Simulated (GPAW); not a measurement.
HfO2:

```xyz
3
Lattice="0.0000 2.5575 2.5575 2.5575 0.0000 2.5575 2.5575 2.5575 0.0000" Properties=species:S:1:pos:R:3 pbc="T T T"
Hf    0.0000    0.0000    0.0000
O     3.8363    3.8363    3.8363
O     1.2788    1.2788    1.2788
```

Measurements of this composition are mostly on another form, of space group No. 14.

```yaml
Program: GPAW 26.7.0
Task: relaxation of cell and atoms
Functional: PBEsol
Potentials_or_basis: PAW data sets generated in the run's folder for this functional
Cutoff: 800 eV
Basis: pw
k_mesh: 9 × 9 × 9
Occupations: fermi-dirac, width 0.05 eV
Spin: no spin polarisation
```

At the start: pressure -10.3 GPa; volume 11.15 Å³/atom.

Problem. How do energy, volume and symmetry change on relaxing?

Solution. Over 4 steps the energy falls by 14.8 meV/atom and the volume is 10.70 Å³/atom (-4.1 %); space group Fm-3m (No. 225, to 0.05 Å).

The path:
```tsv
step	energy change (eV)	largest force (eV/Å)	pressure (GPa)	volume (Å³)
1	0.0000	0.0000	-10.35	33.46
2	-0.0192	0.0000	-7.97	33.11
3	-0.0444	0.0000	0.43	32.04
4	-0.0445	0.0000	-0.02	32.09
```

Final structure:
```yaml
crystal:
  lattice:
    - [0.00000, 2.52223, 2.52223]
    - [2.52223, 0.00000, 2.52223]
    - [2.52223, 2.52223, 0.00000]
  atoms:
    - { symbol: Hf, position: [0.00000, 0.00000, 0.00000] }
    - { symbol: O, position: [0.75000, 0.75000, 0.75000] }
    - { symbol: O, position: [0.25000, 0.25000, 0.25000] }
```

Caveat: the real-space grid changes only in steps as the cell moves.

Timing: the PBEsol cell relaxation behind this (3 atoms in its input) took 80 s of wall time on one thread of Arm Neoverse V2. The host was shared with other jobs.
